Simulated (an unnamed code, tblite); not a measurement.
## A script for BaMg$_{2}$Sb$_{2}$ (GFN2-xTB)

These are simulated results from tblite 0.8.0, not measurements. The cell began as a measured structure and was relaxed with r2SCAN in plane waves (unnamed code). All runs are without spin polarisation.

It is trigonal, P-3m1 (No. 164); a = 4.790 Å, c = 8.191 Å in the conventional setting, 32.56 Å³ an atom. Around Ba lie 6 Sb at 3.54 Å; around Mg lie 4 Sb at 2.90 Å; around Sb lie 4 Mg at 2.90 Å and 3 Ba at 3.54 Å.

tblite solves periodic systems at the zone centre alone, so the script builds a cluster of 2×2×1 conventional cells (20 atoms), which folds in a coarse mesh of k points.

run.py reads:

```python
import json
from ase import Atoms
from ase.build import make_supercell
from ase.units import Bohr, GPa, Hartree
from tblite.interface import Calculator

atoms = Atoms(['Ba', 'Mg', 'Mg', 'Sb', 'Sb'],
              cell=[[4.79042268, 0.0, 0.0], [-2.39521134, 4.14862773, 0.0], [0.0, 0.0, 8.19130592]],
              scaled_positions=[[0.0, 0.0, 0.0], [0.333333333, 0.666666667, 0.623105331], [0.666666667, 0.333333333, 0.376894669], [0.333333333, 0.666666667, 0.269244802], [0.666666667, 0.333333333, 0.730755198]],
              pbc=True)
cluster = make_supercell(atoms, [[2, 0, 0], [0, 2, 0], [0, 0, 1]])
calc = Calculator('GFN2-xTB', cluster.numbers, cluster.positions / Bohr, lattice=cluster.cell[:] / Bohr, periodic=cluster.pbc)
calc.set('temperature', 0.02 / Hartree)
calc.set('max-iter', 150)
res = calc.singlepoint()
levels = res.get('orbital-energies') * Hartree
nv = round(res.get('orbital-occupations').sum() / 2)
cells = len(cluster) // len(atoms)
out = {'energy_per_cell': res.get('energy') * Hartree / cells, 'homo': levels[nv - 1], 'lumo': levels[nv],
       'stress': (-res.get('virial') * Hartree / cluster.get_volume() / GPa).tolist(), 'charges': res.get('charges')[:len(atoms)].tolist(), 'electrons': 2 * nv / cells}
json.dump(out, open('results.json', 'w'))
for key, value in out.items():
    print(key, value)
```

Command: `python run.py`.

The log:

```
------------------------------------------------------------
  cycle        total energy    energy error   density error
------------------------------------------------------------
      1     -21.22659188201  -2.1269472E+01   7.9258816E-01
      2     -13.29164833305   7.9349435E+00   8.7695436E-01
      3     -16.86173521612  -3.5700869E+00   8.0027790E-01
      4     -21.40555420009  -4.5438190E+00   6.5057390E-01
      5     -24.62759780886  -3.2220436E+00   3.9199688E-01
      6     -22.31175085031   2.3158470E+00   6.5516942E-01
      7     -24.72375617776  -2.4120053E+00   1.6059076E-01
      8     -24.80438166991  -8.0625492E-02   2.6416494E-01
      9     -24.48909500805   3.1528666E-01   3.5290565E-01
     10     -24.47944961062   9.6453974E-03   3.3841543E-01
     11     -25.66309351595  -1.1836439E+00   4.5778389E-01
     12     -25.92503066161  -2.6193715E-01   4.8707274E-01
     13     -25.00933262997   9.1569803E-01   9.2029935E-01
     14     -24.33526929367   6.7406334E-01   9.8166990E-01
     15     -24.43831815455  -1.0304886E-01   9.8089270E-01
     16     -24.18749531428   2.5082284E-01   1.0150686E+00
     17     -23.88324522358   3.0425009E-01   1.0677220E+00
     18     -24.08898798230  -2.0574276E-01   1.0044150E+00
     19     -25.74146435728  -1.6524764E+00   7.3515897E-01
     20     -25.72313736817   1.8326989E-02   7.3973708E-01
     21     -25.74162318579  -1.8485818E-02   7.4659316E-01
     22     -25.79028679633  -4.8663611E-02   7.4175186E-01
     23     -25.72437383368   6.5912963E-02   9.3528834E-01
     24     -22.66336068461   3.0610131E+00   1.2333903E+00
     25     -25.60331263325  -2.9399519E+00   4.9229762E-01
     26     -25.96797380953  -3.6466118E-01   5.0645508E-01
     27     -26.42893807126  -4.6096426E-01   5.3537511E-01
     28     -26.58585290963  -1.5691484E-01   5.3135774E-01
     29     -26.48128512779   1.0456778E-01   4.9131995E-01
     30     -26.74702799659  -2.6574287E-01   4.8120103E-01
     31     -26.80010991077  -5.3081914E-02   3.6107257E-01
     32     -27.08972989353  -2.8961998E-01   2.9566769E-01
     33     -27.11371712167  -2.3987228E-02   2.2714202E-01
     34     -27.17451919449  -6.0802073E-02   2.2098468E-01
     35     -27.11344603335   6.1073161E-02   2.1726536E-01
     36     -26.36030495110   7.5314108E-01   4.3646452E-01
     37     -26.60084811884  -2.4054317E-01   3.5209672E-01
     38     -26.69620823599  -9.5360117E-02   3.0715169E-01
     39     -26.85669993898  -1.6049170E-01   2.5633556E-01
     40     -26.91408568825  -5.7385749E-02   2.4295673E-01
     41     -26.91614329524  -2.0576070E-03   2.4075117E-01
     42     -26.81385029438   1.0229300E-01   2.7422097E-01
     43     -26.57594849404   2.3790180E-01   3.5223191E-01
     44     -26.63889797114  -6.2949477E-02   3.3579518E-01
     45     -26.74176259908  -1.0286463E-01   3.0792854E-01
     46     -26.72517960176   1.6582997E-02   3.1119252E-01
     47     -27.15368263353  -4.2850303E-01   1.6970221E-01
     48     -26.95101100870   2.0267162E-01   2.5881535E-01
     49     -26.97276803022  -2.1757022E-02   2.5019194E-01
     50     -26.90676576423   6.6002266E-02   2.7510498E-01
     51     -27.12765637033  -2.2089061E-01   1.9050053E-01
     52     -27.21974396643  -9.2087596E-02   1.3250228E-01
     53     -27.21595672631   3.7872401E-03   1.3048952E-01
     54     -27.21847165772  -2.5149314E-03   1.2687170E-01
     55     -27.21380862517   4.6630326E-03   1.3168140E-01
     56     -27.19924547485   1.4563150E-02   1.4559014E-01
     57     -27.23055282299  -3.1307348E-02   1.1789833E-01
     58     -27.25622941936  -2.5676596E-02   8.1829122E-02
     59     -27.25639848964  -1.6907027E-04   8.2706229E-02
     60     -27.27097014309  -1.4571653E-02   4.9475053E-02
     61     -27.26887330501   2.0968381E-03   4.7934646E-02
     62     -27.26360029094   5.2730141E-03   5.8375291E-02
     63     -27.27252236963  -8.9220787E-03   4.5203379E-02
     64     -27.27457820025  -2.0558306E-03   4.0032129E-02
     65     -27.27359319376   9.8500649E-04   4.2589380E-02
     66     -27.27564913424  -2.0559405E-03   3.7633605E-02
     67     -27.27855051019  -2.9013759E-03   2.9109838E-02
     68     -27.27850862212   4.1888066E-05   2.9171875E-02
     69     -27.28077428836  -2.2656662E-03   1.9628061E-02
     70     -27.28118104183  -4.0675347E-04   1.6202461E-02
     71     -27.28169547220  -5.1443038E-04   1.1939066E-02
     72     -27.28195183990  -2.5636769E-04   9.7568642E-03
     73     -27.28209823739  -1.4639749E-04   8.4074406E-03
     74     -27.28216705204  -6.8814657E-05   6.9360651E-03
     75     -27.28218608895  -1.9036903E-05   6.5840775E-03
     76     -27.28227476996  -8.8681011E-05   5.8006004E-03
     77     -27.28228230095  -7.5309885E-06   5.0781498E-03
     78     -27.28225400695   2.8293996E-05   4.3770981E-03
     79     -27.28227165845  -1.7651501E-05   3.9763391E-03
     80     -27.28220786477   6.3793685E-05   5.2547598E-03
     81     -27.28224265465  -3.4789882E-05   4.6932684E-03
     82     -27.28232575773  -8.3103082E-05   2.3043390E-03
     83     -27.28233572777  -9.9700411E-06   1.8430968E-03
     84     -27.28233828642  -2.5586488E-06   1.7619325E-03
     85     -27.28234449008  -6.2036556E-06   1.6777822E-03
     86     -27.28234490216  -4.1207885E-07   1.7470860E-03
     87     -27.28234549969  -5.9753703E-07   1.3835056E-03
     88     -27.28234734849  -1.8487946E-06   1.5682145E-03
     89     -27.28234770771  -3.5922248E-07   1.5274552E-03
     90     -27.28234809347  -3.8576308E-07   1.7455470E-03
     91     -27.28234350218   4.5912899E-06   2.2641019E-03
     92     -27.28234148204   2.0201468E-06   2.6413062E-03
     93     -27.28234243604  -9.5400486E-07   1.9105512E-03
     94     -27.28234713196  -4.6959173E-06   1.1976848E-03
     95     -27.28234874780  -1.6158462E-06   7.4599826E-04
     96     -27.28234859653   1.5127494E-07   7.7509246E-04
     97     -27.28234776167   8.3486346E-07   7.8737293E-04
     98     -27.28234797561  -2.1394630E-07   7.5061753E-04
     99     -27.28234771527   2.6034454E-07   7.8482090E-04
    100     -27.28234768438   3.0890231E-08   7.8838087E-04
    101     -27.28234440265   3.2817301E-06   1.1178083E-03
    102     -27.28234242829   1.9743601E-06   1.2445691E-03
    103     -27.28234780907  -5.3807859E-06   7.2098852E-04
    104     -27.28235039612  -2.5870433E-06   1.7961015E-04
    105     -27.28234999932   3.9679643E-07   4.5909706E-04
    106     -27.28235037299  -3.7366793E-07   4.2883521E-04
    107     -27.28235035360   1.9386185E-08   4.7944737E-04
    108     -27.28234962367   7.2992768E-07   5.0691503E-04
    109     -27.28235015114  -5.2746991E-07   3.2912478E-04
    110     -27.28235065050  -4.9935196E-07   1.0185158E-04
    111     -27.28235065438  -3.8885588E-09   1.0997357E-04
    112     -27.28235067168  -1.7293001E-08   1.0190694E-04
    113     -27.28235067783  -6.1511365E-09   6.3106416E-05
    114     -27.28235067325   4.5757247E-09   9.8180336E-05
    115     -27.28235067856  -5.3089693E-09   6.5237648E-05
    116     -27.28235067782   7.3700690E-10   1.6567579E-05
------------------------------------------------------------

energy_per_cell -185.5976439866103
homo -18.03753445051044
lumo -14.525613501501141
stress [[-42.86691782378777, -0.00034770501186354, -4.86508629206233e-05], [-0.00034770501186277136, -42.86731589379832, -8.613277827448126e-05], [-4.865086292064304e-05, -8.613277827395938e-05, -34.81120610467365]]
charges [1.5515436424947366, 1.2443520414500633, 1.2443537420458768, -2.020140045407651, -2.02013188055437]
electrons 16.0
```

The cycle table is in hartree for the whole cluster, and the lines after it are in eV (the energy for one cell). The printed stress is in GPa and positive in compression, and the pressure is its mean diagonal.

GFN2-xTB gives a gap of 3.51 eV. On the same cell, plane-wave PBE (unnamed code, 6×6×4 k points and the special points) gives a gap of 0.88 eV and r2SCAN a gap of 1.20 eV; on shared hosts these took about 11 and 22 core-seconds on the 5-atom cell. Spin-orbit coupling, left out in all these runs, can cut or reorder the gap by tenths of an eV, up to about 1 eV with Pb or Bi. xTB was fitted to molecules, so gaps, charges and pressures of solids can be far off, and the gap also depends on the size of the cluster.

The pressure on this cell is -40.2 GPa (positive in compression).

xTB was fitted mostly to molecules, and a small cluster samples few k points, so gaps, pressures and kinks along a curve can be far from a solid's.

Spin-orbit coupling is left out, which matters wherever the heavy atoms make up the band edges.
